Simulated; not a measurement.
# Y4Zr3O12: the cost of one run

Program: an electronic-structure code. Level of theory: DFT, PBE, plane-wave PAW, default files, scalar-relativistic, as far as a step names no other. These are calculated values, not measurements.

## (1) The starting structure

It takes space group P-1 (No. 2, triclinic). Conventional cell: a = 6.324 Å, b = 6.369 Å, c = 6.542 Å, α = 99.84°, β = 98.50°, γ = 99.62°. Around Y (site symmetry 1) lie 7 O at 2.21 to 2.54 Å. Y (site symmetry 1) is surrounded by 7 O at 2.22 to 2.44 Å. Zr (site symmetry -1) has 6 O at 2.07 to 2.17 Å as nearest neighbours. Around Zr (site symmetry 1) lie 6 O at 2.06 to 2.21 Å. O (site symmetry 1) has 1 Zr at 2.06 Å and 3 Y at 2.29 to 2.39 Å as nearest neighbours. O (site symmetry 1) has 2 Zr at 2.09 to 2.21 Å and 2 Y at 2.21 to 2.41 Å as nearest neighbours. O (site symmetry 1) has 1 Zr at 2.16 Å and 3 Y at 2.22 to 2.29 Å as nearest neighbours. Around O (site symmetry 1) lie 2 Zr at 2.10 Å and 1 Y at 2.31 Å. Only part of the 10 independent sites is listed.

Coordinates:

```cif
data_structure
_symmetry_space_group_name_H-M 'P-1'
_symmetry_Int_Tables_number 2
_cell_length_a 6.3243
_cell_length_b 6.3693
_cell_length_c 6.5420
_cell_angle_alpha 99.836
_cell_angle_beta 98.502
_cell_angle_gamma 99.622
_cell_volume 251.74
loop_
_atom_site_label
_atom_site_type_symbol
_atom_site_symmetry_multiplicity
_atom_site_Wyckoff_symbol
_atom_site_fract_x
_atom_site_fract_y
_atom_site_fract_z
_atom_site_occupancy
Y1 Y 2 i 0.69699 0.86531 0.39071 1
Y2 Y 2 i 0.38753 0.69965 0.86582 1
Zr1 Zr 1 a 0.00000 0.00000 0.00000 1
Zr2 Zr 2 i 0.84892 0.39738 0.67092 1
O1 O 2 i 0.58635 0.41694 0.82070 1
O2 O 2 i 0.82873 0.57002 0.42583 1
O3 O 2 i 0.41073 0.81166 0.56526 1
O4 O 2 i 0.02337 0.67851 0.88390 1
O5 O 2 i 0.92151 0.08676 0.69516 1
O6 O 2 i 0.68612 0.93342 0.05901 1
```

## (2) First run, atoms as given

input.yaml

```yaml
crystal:
  lattice:
    - [6.3243193342, 0.0, 0.0]
    - [-1.0646205717, 6.2796443892, 0.0]
    - [-0.9671896092, -1.2975225494, 6.3386249519]
  atoms:
    - { symbol: "Y", position: [0.6969927, 0.86530932, 0.39071181] }
    - { symbol: "Y", position: [0.38753356, 0.69964907, 0.86581875] }
    - { symbol: "Y", position: [0.3030073, 0.13469068, 0.60928819] }
    - { symbol: "Y", position: [0.61246644, 0.30035093, 0.13418125] }
    - { symbol: Zr, position: [0.0, 0.0, 0.0] }
    - { symbol: Zr, position: [0.8489183, 0.39738056, 0.67091647] }
    - { symbol: Zr, position: [0.1510817, 0.60261944, 0.32908353] }
    - { symbol: O, position: [0.58635141, 0.4169399, 0.82069646] }
    - { symbol: O, position: [0.82872648, 0.57001605, 0.4258344] }
    - { symbol: O, position: [0.41073013, 0.81165525, 0.56526102] }
    - { symbol: O, position: [0.41364859, 0.5830601, 0.17930354] }
    - { symbol: O, position: [0.17127352, 0.42998395, 0.5741656] }
    - { symbol: O, position: [0.58926987, 0.18834475, 0.43473898] }
    - { symbol: O, position: [0.02337108, 0.67851286, 0.88390213] }
    - { symbol: O, position: [0.92150913, 0.08676309, 0.69515677] }
    - { symbol: O, position: [0.68611988, 0.93342383, 0.05901323] }
    - { symbol: O, position: [0.97662892, 0.32148714, 0.11609787] }
    - { symbol: O, position: [0.07849087, 0.91323691, 0.30484323] }
    - { symbol: O, position: [0.31388012, 0.06657617, 0.94098677] }
kpoints:
  mp_grid: { grid: [4, 4, 4] }
scf:
  occupations: { method: fermi_dirac, width: 0.02 }
hamiltonian:
  xc: pbe
  pseudopotentials: { kind: paw }
output:
  forces: true
  stress: true
  populations: true
  efg:
    quadrupole_moments_barn: { Zr: -0.176, O: -0.02558 }
    contact_densities: true
```

Command:

```bash
dft run input.yaml --threads 1 --pin off --max-ram 2560MiB --backend cpu --events-out ev --progress --plain --runs-dir out
```

**Question.** How long does this run take on 1 thread of Intel Xeon Platinum 8488C (Sapphire Rapids), shared host, and how much memory does it need?

About 79 s, with a peak of 1.1 GiB.
